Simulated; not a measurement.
What moves the pressure of YAu?

```
CELL_PARAMETERS angstrom
3.55900 0.00000 0.00000
0.00000 3.55900 0.00000
0.00000 0.00000 3.55900
ATOMIC_POSITIONS crystal
Y 0.50000 0.50000 0.50000
Au 0.00000 0.00000 0.00000
```

Atom numbers follow the list: Y1, Au2.

The cell is COD entry 1510318, as deposited and not checked against the literature; nothing was relaxed.

All numbers below come from DFT, PBE, all-electron LAPW, scalar-relativistic.

Numerical set-up: a Γ-centred 10×10×10 k mesh, Fermi–Dirac smearing of 0.05 eV, basis error target 1 meV/atom, no spin polarisation.

Spin–orbit coupling is off unless a change turns it on.

In this reference run the pressure is 3.8 GPa (positive in compression). Each change below is made alone, on the same k mesh, with fractional coordinates held unless an atom is moved; x, y and z are the Cartesian axes.

**Question.** One change shifts the pressure by -7.2 GPa. Which?
A. x and y strained by -1 %, z held
B. functional lda
C. functional pbesol
D. volume scaled by 0.97
E. functional r2scan
F. volume scaled by 1.03

**Answer.** B. The others give: volume scaled by 1.03, -2.9 GPa; functional r2scan, -1.4 GPa; functional pbesol, -4.4 GPa; volume scaled by 0.97, +3.3 GPa; x and y strained by -1 %, z held, +2.1 GPa.

Run times: 7 timed runs behind this (inputs of 2 atoms) needed 19 to 41 s of wall time each (median 30 s), on one thread of Arm Neoverse V1 or Arm Neoverse V2 (where recorded). Launch command: `dft run input.yaml --threads 1 --pin off --max-ram 2048MiB --backend cpu --events-out ev --progress --plain --runs-dir out`. Some hosts were shared with other jobs. The program was a development build.
